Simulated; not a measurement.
# LaRu$_{2}$: levels along high-symmetry lines

```xyz
6
Lattice="0.0000 3.8550 3.8550 3.8550 0.0000 3.8550 3.8550 3.8550 0.0000" Properties=species:S:1:pos:R:3 pbc="T T T"
La    3.8550    3.8550    3.8550
La    5.7825    5.7825    5.7825
Ru    0.9637    0.9637    0.9637
Ru    0.9637    2.8912    2.8912
Ru    2.8912    2.8912    0.9637
Ru    2.8912    0.9637    2.8912
```

Atoms are numbered in the order listed.

The cell is COD entry 1523459, as deposited and not checked against the literature; nothing was relaxed.

Spin–orbit coupling is left out, though it moves levels of the heavy atoms by tenths of an eV or more.

Theory: DFT, PBE, all-electron LAPW, scalar-relativistic.

Settings: a Γ-centred 7×7×7 k mesh, Fermi–Dirac smearing of 0.08 eV, basis error target 1 meV/atom, no spin polarisation.

Points in fractions of the reciprocal vectors of this cell: Γ (0, 0, 0), X (0.5, 0, 0.5), U (0.625, 0.25, 0.625), K (0.375, 0.375, 0.75), L (0.5, 0.5, 0.5), W (0.5, 0.25, 0.75). The path joins them by straight lines in the order Γ–X–U–K–Γ–L–W–X; legs that retrace an earlier one aren't tabulated. Energies are in eV from the Fermi level.

**Question.** List the levels at U between -20 and 3 eV.

**Answer.** -16.30, -16.20, -15.69, -15.43, -14.87, -14.79, -4.13, -3.49, -3.20, -3.10, -2.74, -2.73, -2.68, -2.54, -2.45, -2.11, -2.03, -1.98, -1.54, -1.23, -1.09, -0.89, -0.78, -0.40, -0.35, -0.28, 0.32, 0.70, 1.67, 2.06, 2.36, 2.60, 2.70, 2.81, 2.83, 2.94.

**Question.** List the levels at L between -20 and 3 eV.

**Answer.** -16.11 (×2), -16.11, -15.03, -14.97 (×2), -4.80, -3.54 (×2), -3.52, -2.61, -2.55, -2.48 (×2), -1.92 (×2), -1.88 (×2), -1.80, -1.73, -1.09 (×2), -0.23, -0.11 (×2), 0.39 (×2), 1.21 (×2), 1.75, 2.33, 2.79 (×2), 2.83, 2.89.

**Question.** List the levels at X between -20 and 3 eV.

**Answer.** -16.24 (×2), -15.58 (×2), -14.83 (×2), -3.96 (×2), -3.00 (×2), -2.70 (×2), -2.27 (×2), -1.99 (×2), -1.94 (×2), -1.68 (×2), -1.52 (×2), -0.67 (×2), 0.08 (×2), 0.16 (×2), 1.55 (×2), 2.40 (×2), 2.78 (×2), 2.99 (×2).

**Question.** What is the band gap?

**Answer.** none: bands cross the Fermi level, a metal.

Time and hardware: the run behind this (6 atoms in its input) needed 2.2 min on 2 threads of Intel Xeon Platinum 8259CL (Skylake/Cascade Lake), with a peak memory of 0.82 GiB. Launch command: `dft run input.yaml --threads 2 --pin off --max-ram 6144MiB --backend cpu --events-out ev --progress --plain --runs-dir out`. The host was shared, and the program was a development build.
